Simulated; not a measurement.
# VO2 (C2/m): equation of state

Aim: energy against volume of VO2 in PBE, for its equilibrium volume and stiffness.

Program: an electronic-structure code. These are calculated values, not measurements. Logs are shortened: lines on timing, memory, paths and dates and some standing lists are left out, and cuts for length are marked.

### 1 The crystal as given

Symmetry: C2/m, No. 12, monoclinic system. The conventional cell has a = 5.024 Å, b = 3.067 Å, c = 5.048 Å, α = 90.00°, β = 107.92°, γ = 90.00°. V (site symmetry 2/m) is surrounded by 6 O at 1.89 to 2.02 Å. O (site symmetry m) has 3 V at 1.89 to 2.02 Å as nearest neighbours.

The cell comes from a database or a generator and needn't be the stable form of this composition.

### 2 Equation of state, PBE, collinear spin, ferromagnetic start

Potentials or basis: all-electron LAPW, scalar-relativistic.

No new run: the results of the series are fitted here.

What came out:

| Property | Result |
| --- | --- |
| Equilibrium volume | 11.83 Å³/atom |
| Bulk modulus at fixed shape and positions | 190 GPa |
| Pressure derivative of the bulk modulus | 4.4 |

Energy against volume, from the lowest point:
```tsv
volume (Å³/atom)	energy (meV/atom)
11.596	2.77
11.843	0.00
12.090	3.30
12.336	12.03
12.583	25.62
12.830	43.55
13.077	65.35
```

Caveat: the cell was scaled at fixed shape and fractional positions, which overstates the stiffness of a crystal with free parameters, most of all of layers and chains.

The PBE equation of state behind this (3 atoms in its input) took 14 min of wall time on 4 threads of Intel Xeon at 2.5 GHz (Skylake/Cascade Lake). The host was shared, so the time is rough. The program was a development build.
